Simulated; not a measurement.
MgCl$_{2}$: a run of the program with trial settings.

```yaml
crystal:
  lattice:
    - [3.6443358841, 0.0, 0.0]
    - [-1.8221679421, 3.1560874556, 0.0]
    - [0.0, 0.0, 5.95717175]
  atoms:
    - { symbol: Mg, position: [0.484, 0.191, 0.7] }
    - { symbol: Cl, position: [0.8173333333, 0.8576666667, 0.92899248] }
    - { symbol: Cl, position: [1.1506666667, 0.5243333333, 1.47100752] }
basis:
  ecutwfc: 420
kpoints:
  mp_grid: { grid: [5, 2, 3] }
hamiltonian:
  xc: revpbe
scf:
  occupations: { method: gaussian, width: 0.1 }
output:
  forces: false
  stress: false
  eigenvalues: true
accuracy: medium
magnetization:
  spin_polarized: true
```

Command:

```bash
dft run input.yaml --threads 1 --pin off --max-ram 1331MiB --backend cpu --events-out ev --progress --plain --runs-dir out
```

Output, shortened (HF is the Harris–Foulkes energy, dr2 the density residual in eV):

```text
Warning: crystal.symmetry: narrowed to the stabiliser of the k-point mesh — unitary ops 12 → 2; excluded 10 operations that carry a point of the 5×2×3 mesh (shift [0, 0, 0]) off the mesh (the run samples exactly the mesh kpoints.mp_grid names, as under crystal.symmetry.detect: false, and its converged state has the mesh's symmetry, not the crystal's …
Pseudopotential: Mg, paw, valence charge 10, recommended cutoff 420 eV (normal)
Pseudopotential: Cl, paw, valence charge 7, recommended cutoff 420 eV (normal)
Crystal: 3 atoms, lattice volume = 68.518 Å³
Basis set: ecut = 420 eV, 1315 PW (Γ)
Bands: 16, of which v1, the nominal top of the filled ones, is band 12 counted from 1 (11 counted from 0)
Symmetry: 2 space group operations
k-points: 16 of 30
PAW frozen core: Mg, regenerated for the run's functional, and the local potential with it (the file was generated under x = pbe(κ = 0.804, μ = 0.2195), c = pbe(β = 0.0667))
PAW frozen core: Cl, regenerated for the run's functional, and the local potential with it (the file was generated under x = pbe(κ = 0.804, μ = 0.2195), c = pbe(β = 0.0667))
Initial density: superposition of atomic densities
SCF iter   1: HF=-4096.464331 eV  Δρ=2.68e-2 (↑2.68e-2 ↓2.68e-2) dr2=2.81e0  dr2_m=0.00e0  M=0.000 μB ∫|m|=0.000 μB
spin=Collinear: Resta preconditioning applied to the charge; magnetization (m = ρ↑ − ρ↓) channel mixes plain (no charge-response kernel on spin).
SCF iter   2: HF=-4095.886218 eV  Δρ=1.72e-2 (↑1.72e-2 ↓1.72e-2) dr2=1.08e0  dr2_m=0.00e0  M=0.000 μB ∫|m|=0.000 μB
SCF iter   3: HF=-4095.590938 eV  Δρ=3.67e-3 (↑3.67e-3 ↓3.67e-3) dr2=4.05e-2  dr2_m=0.00e0  M=0.000 μB ∫|m|=0.000 μB
SCF iter   4: HF=-4095.597017 eV  Δρ=6.31e-4 (↑6.31e-4 ↓6.31e-4) dr2=1.35e-3  dr2_m=0.00e0  M=0.000 μB ∫|m|=0.000 μB
   ...
SCF iter   7: HF=-4095.598654 eV  Δρ=7.25e-6 (↑7.25e-6 ↓7.25e-6) dr2=2.68e-7  dr2_m=0.00e0  M=0.000 μB ∫|m|=0.000 μB
SCF iter   8: F=-4095.598655 eV  HF=-4095.598655 eV  Δρ=2.84e-6 (↑2.84e-6 ↓2.84e-6) dr2=2.21e-8  dr2_m=0.00e0  M=0.000 μB ∫|m|=0.000 μB
SCF iter   9: F=-4095.598655 eV  HF=-4095.598655 eV  Δρ=6.45e-7 (↑6.45e-7 ↓6.45e-7) dr2=1.06e-9  dr2_m=0.00e0  M=0.000 μB ∫|m|=0.000 μB
SCF 1 converged in 9 iterations: F = -4095.598655 eV  dr2 = 1.06e-9
SCF converged after 9 iterations
an eigenvalue changed by more than its tolerance at an iteration that met the thresholds in force, so the SCF went on 1 time: the last check found none over its tolerance
Magnetization: 0.0000 μB (12.0000 up, 12.0000 down)
Absolute magnetization: 0.0000 μB (∫|ρ↑−ρ↓|)
Per-site moments (μB) at R_I (Å): [(0.0, 1.0343), (0.0, 1.0343), (0.0, 1.0343)]
Free energy (F): -4095.598655 eV
E sigma→0 (E₀):  -4095.598655 eV
Fermi energy:    4.906546 eV
```

Settings here are deliberately varied, not converged. Forces of this functional on these PAW sets can be off by 10 %.

Wall-clock times with 3 atoms in the input: PBE single point, 3.1 s; revPBE single point, 3.2 s. They ran on one thread (processor not recorded). Each time covers all that its run computed. The program was a development build.
